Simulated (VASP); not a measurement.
Input of a VASP 6.6.1 run:

INCAR

```
SYSTEM = HoHg
  PREC = Accurate
  ENCUT = 520
  EDIFF = 1E-7
  ISMEAR = -1
  SIGMA = 0.05
  LREAL = .FALSE.
  LASPH = .TRUE.
  NELM = 150
  ALGO = Normal
  ISIF = 2
  LWAVE = .FALSE.
  LCHARG = .FALSE.
  ISPIN = 2
  MAGMOM = 0 4
  LORBIT = 11
  LMAXMIX = 6
  GGA = PE
  NBANDS = 28
```

The input KPOINTS:

```
regular mesh
0
G
  7 7 7
  0 0 0
```

POSCAR

```
HoHg
1.0
    3.6460000000      0.0000000000      0.0000000000
    0.0000000000      3.6460000000      0.0000000000
    0.0000000000      0.0000000000      3.6460000000
Hg Ho
1 1
Direct
    0.0000000000      0.0000000000      0.0000000000
    0.5000000000      0.5000000000      0.5000000000
```

Potentials or basis: VASP PAW PBE potentials, release 64 (Hg, Ho).

Run with:

```console
$ cat potpaw_PBE.64/Hg/POTCAR potpaw_PBE.64/Ho/POTCAR > POTCAR
$ mpirun -np 1 vasp_std > vasp.out
```

Question: Estimate the pressure.

Answer: 6.4 GPa.

Question: Predict the site moments.

Answer: Hg -0.01; Ho +3.40 μB.

Question: What does it give for the net moment?

Answer: 3.44 μB per cell.

Question: Estimate the band gap on the k mesh.

Answer: None (metal or under the smearing width).

Caveat: the magnetic or orbital state may not be the lowest; without U or exact exchange the f levels are misplaced, which can close gaps and shift moments and volumes. Spin-orbit coupling is left out, which matters for the levels of Hg, Ho.

The PBE single point behind this (2 atoms in its input) took 53 s of wall time on one MPI rank of Intel Xeon Platinum 8559C (Emerald Rapids). The host was shared with other jobs, which can slow a run.
